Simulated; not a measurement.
Crystal: EuMg2Sb2.

```
CELL_PARAMETERS angstrom
4.69500 0.00000 0.00000
-2.34750 4.06599 0.00000
0.00000 0.00000 7.72400
ATOMIC_POSITIONS crystal
Eu 0.00000 0.00000 0.00000
Sb 0.33333 0.66667 0.25290
Sb 0.66667 0.33333 0.74710
Mg 0.66667 0.33333 0.36920
Mg 0.33333 0.66667 0.63080
```

Base run:

* Program: an electronic-structure code
* Functional: PBEsol
* Potentials or basis: built-in PAW
* Cutoff: 420 eV (not typed: the program's choice for these potentials)
* k mesh: 7 × 7 × 4
* Occupations: fermi-dirac, width 0.05 eV
* Spin: collinear spin, ferromagnetic start
* Starting moments: [8.5, 0.0, 0.0, 0.0, 0.0] μB

Its results: band gap on the k mesh none (metal or under the smearing width); pressure -1.3 GPa; largest force 0.191 eV/Å.

**Question.** After a change of settings the same cell gave: band gap on the k mesh none (metal or under the smearing width); pressure -2.6 GPa; largest force 0.391 eV/Å. Which change was it?
A. moments at the start from [8.5, 0.0, 0.0, 0.0, 0.0] to [7.0, 0.0, 0.0, 0.0, 0.0]
B. spin from collinear spin, ferromagnetic start to no spin polarisation
C. spin from collinear spin, ferromagnetic start to collinear spin, random start; moments at the start from [8.5, 0.0, 0.0, 0.0, 0.0] to [3.66, 0.0, 0.0, 0.0, 0.0]

**Answer.** B.

Caveats: without U or exact exchange the f levels are misplaced, which can close gaps and shift moments and volumes; the PAW data sets come from PBE, with cores solved anew for the run's functional, which leaves a small shift of forces and pressure; spin-orbit coupling is left out, which moves the levels of the heavy elements (some runs); a cell with one magnetic atom can't hold antiferromagnetic order, which such compounds often take (some runs).

Run times: 4 timed runs behind this (PBEsol single point; inputs of 5 atoms) took 7.8 to 25 s of wall time each, on 2 threads of Arm Neoverse V1. Launch command: `dft run input.yaml --threads 2 --pin off --max-ram 5632MiB --backend cpu --events-out ev --progress --plain --runs-dir out`. The hosts were shared, so the times are rough. The program was a development build.
